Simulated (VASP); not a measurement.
A run of VASP 6.6.1:

INCAR

```
PREC     = Accurate       # precision mode
ENCUT    = 520            # plane-wave cutoff, eV
EDIFF    = 1E-6           # SCF threshold, eV
ISMEAR   = 0              # smearing method
SIGMA    = 0.1            # smearing width, eV
LREAL    = False          # projectors in reciprocal space
LASPH    = True           # aspherical terms in the spheres
NELM     = 100            # most SCF steps
ALGO     = Fast           # electronic algorithm
ISIF     = 2              # what is computed and relaxed
LWAVE    = False          # write WAVECAR
LCHARG   = False          # write CHGCAR
GGA      = PS             # functional
NBANDS   = 42             # bands
```

Contents of KPOINTS:

```
regular mesh
0
Gamma
  4 4 6
```

The input POSCAR:

```
WO3
1.0
    5.3099723985      0.0000000000      0.0000000000
    0.0000000000      5.3099723985      0.0000000000
    0.0000000000      0.0000000000      3.9410568145
W O
2 6
Direct
    0.5000000000      0.0000000000      0.9339782120
    0.0000000000      0.5000000000      0.0660217880
    0.2500000000      0.7500000000      0.0000000000
    0.7500000000      0.7500000000      0.0000000000
    0.7500000000      0.2500000000      0.0000000000
    0.2500000000      0.2500000000      0.0000000000
    0.5000000000      0.0000000000      0.4890695162
    0.0000000000      0.5000000000      0.5109304838
```

Potentials or basis: VASP PAW PBE potentials, release 64 (W_sv, O).

Launch:

```bash
$ cat potpaw_PBE.64/W_sv/POTCAR potpaw_PBE.64/O/POTCAR > POTCAR
$ mpirun -np 1 vasp_std > vasp.out
```

Hardware: 1 thread of Intel(R) Xeon(R) Platinum 8488C (Sapphire Rapids), on a shared host.

Task: How long does it take, and how much memory?

Result: It took 96 s on 1 thread of Intel(R) Xeon(R) Platinum 8488C (Sapphire Rapids), with other jobs on the host, peak memory 0.25 GiB. Counts: scf iterations 16, k points 24.
